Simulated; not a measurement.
Computed with DFT PBEsol, scalar-relativistic, plane waves, PAW.

Structure of MgAu:

```xyz
2
Lattice="3.2580 0.0000 0.0000 0.0000 3.2580 0.0000 0.0000 0.0000 3.2580" Properties=species:S:1:pos:R:3 pbc="T T T"
Mg    1.6290    1.6290    1.6290
Au    0.0000    0.0000    0.0000
```

Plane waves to 420 eV, a k mesh through Γ of 14×14×14 on the computed 2-atom cell and Gaussian smearing (0.10 eV); no spin polarisation.

Levels along Γ–X–M–Γ–R–X | R–M, in eV from the Fermi level, sorted by energy at each point. Points in fractions of the primitive reciprocal vectors: Γ (0.000 0.000 0.000), X (0.000 0.500 0.000), M (0.500 0.500 0.000), R (0.500 0.500 0.500).
```csv
point,"k (1/Å, with 2π)",band 12,band 13,band 14,band 15,band 16,band 17,band 18
Γ,0.000,-4.03,-4.03,-4.03,5.40,5.40,5.40,8.92
-,0.138,-4.07,-4.07,-4.03,4.67,5.51,5.51,8.85
-,0.276,-4.18,-4.18,-4.02,3.25,5.84,5.84,8.64
-,0.413,-4.33,-4.33,-4.00,1.75,6.34,6.34,8.34
-,0.551,-4.49,-4.49,-3.98,0.31,6.97,6.97,8.02
-,0.689,-4.62,-4.62,-3.96,-0.99,7.65,7.65,7.73
-,0.827,-4.71,-4.55,-3.95,-2.05,7.54,8.26,8.26
X,0.964,-4.74,-4.30,-3.94,-2.54,7.47,8.54,8.54
-,1.102,-4.73,-3.98,-3.98,-2.54,7.36,7.78,8.70
-,1.240,-4.72,-4.08,-3.47,-2.52,6.31,6.98,9.15
-,1.377,-4.70,-4.23,-2.93,-2.48,4.72,6.30,9.87
-,1.515,-4.67,-4.38,-2.42,-2.39,3.14,5.50,10.76
-,1.653,-4.51,-4.07,-2.27,-1.88,1.65,4.75,11.32
-,1.791,-4.60,-3.51,-1.90,-1.50,0.29,4.20,11.51
M,1.929,-4.63,-3.30,-1.35,-1.35,-0.60,4.00,11.49
-,2.123,-4.60,-3.63,-2.62,-0.92,0.52,4.43,11.42
-,2.318,-4.52,-4.22,-3.93,0.00,1.45,5.74,10.25
-,2.513,-4.65,-4.44,-4.40,1.10,2.08,7.42,8.69
-,2.708,-4.65,-4.31,-4.27,2.31,2.76,7.33,8.49
-,2.903,-4.34,-4.18,-4.15,3.58,3.68,6.29,8.86
-,3.097,-4.12,-4.07,-4.07,4.76,4.77,5.62,8.98
Γ,3.292,-4.03,-4.03,-4.03,5.40,5.40,5.40,8.92
-,3.531,-4.12,-4.11,-4.11,4.86,4.88,4.88,9.60
-,3.769,-4.34,-4.32,-4.32,3.97,3.97,4.06,10.78
-,4.008,-4.61,-4.61,-4.55,3.22,3.22,3.59,10.55
-,4.247,-4.49,-4.49,-4.19,2.70,2.70,3.49,8.92
-,4.485,-3.96,-3.96,-2.55,2.34,2.34,3.62,6.75
-,4.724,-3.47,-3.47,-0.24,2.07,2.07,3.73,5.10
R,4.962,-3.26,-3.26,1.95,1.95,1.95,2.55,4.83
-,5.157,-3.46,-3.34,0.38,1.49,2.31,3.83,4.79
-,5.352,-3.93,-3.65,-1.12,0.45,3.25,4.54,5.24
-,5.547,-4.45,-4.27,-1.99,-0.73,4.52,4.98,6.15
-,5.742,-4.91,-4.51,-2.34,-1.86,5.59,5.90,6.61
-,5.936,-4.99,-4.24,-2.88,-2.48,6.50,6.94,7.20
-,6.131,-4.80,-4.02,-3.75,-2.53,7.29,7.71,8.17
X,6.326,-4.74,-4.30,-3.94,-2.54,7.47,8.54,8.54
R,6.326,-3.26,-3.26,1.95,1.95,1.95,2.55,4.83
-,6.464,-3.40,-3.26,1.12,1.72,1.72,3.69,4.72
-,6.602,-3.79,-3.27,0.39,1.16,1.16,4.51,5.34
-,6.739,-4.33,-3.27,-0.06,0.49,0.49,4.32,7.20
-,6.877,-4.86,-3.29,-0.33,-0.18,-0.18,4.18,8.72
-,7.015,-4.97,-3.29,-0.77,-0.77,-0.49,4.07,9.82
-,7.153,-4.73,-3.30,-1.20,-1.20,-0.57,4.01,10.91
M,7.290,-4.63,-3.30,-1.35,-1.35,-0.60,4.00,11.49
```

Spin-orbit coupling is left out, which matters for the bands of heavy elements.

Cost: 1 run of about 0.37 core-minutes, on Arm Neoverse V1 (shared hosts).